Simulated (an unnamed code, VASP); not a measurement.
## Two plane-wave programs on GeSe

```
Ge Se
1.0
     0.00000    2.80845    2.80845
     2.80845    0.00000    2.80845
     2.80845    2.80845    0.00000
Ge Se
1 1
Cartesian
  0.0450 0.0000 0.0000
  2.8085 2.8085 2.8085
```

Change from the starting cell: one atom moved.

Alike in both runs: task single point; functional PBE; k mesh 12 × 12 × 12; occupations gaussian, width 0.1 eV; no spin polarisation.

```csv
,VASP,unnamed code
version,VASP 6.6.1,unnamed code
potentials or method,"VASP PAW PBE potentials, release 64 (Ge_d, Se)","scalar-relativistic, plane waves, PAW"
plane-wave cutoff (eV),520,420
valence electrons in the cell,20,30
```

```csv
,VASP,unnamed code,unnamed code less VASP
gap on the k mesh at the Fermi level (eV),0.20,0.20,-0.002
least direct gap on the mesh (eV),0.20,0.20,-0.002
pressure (GPa),1.4,1.5,+0.08
rms of the force components (eV/Å),0.025,0.026,+0.0010
```

Atom by atom the forces differ by 0.001 eV/Å (rms over components). The two sets of potentials don't hold the same shells in valence.

A k mesh can miss the band edges.

Time and hardware:

- unnamed code: 18 s of wall time on 1 thread (processor not recorded), started by `dft run input.yaml --threads 1 --pin off --max-ram 1331MiB --backend cpu --events-out ev --progress --plain --runs-dir out`.

Each run was timed once on a host shared with other jobs, which can slow it. A time includes anything else that the run computed. The unnamed code was a development build.
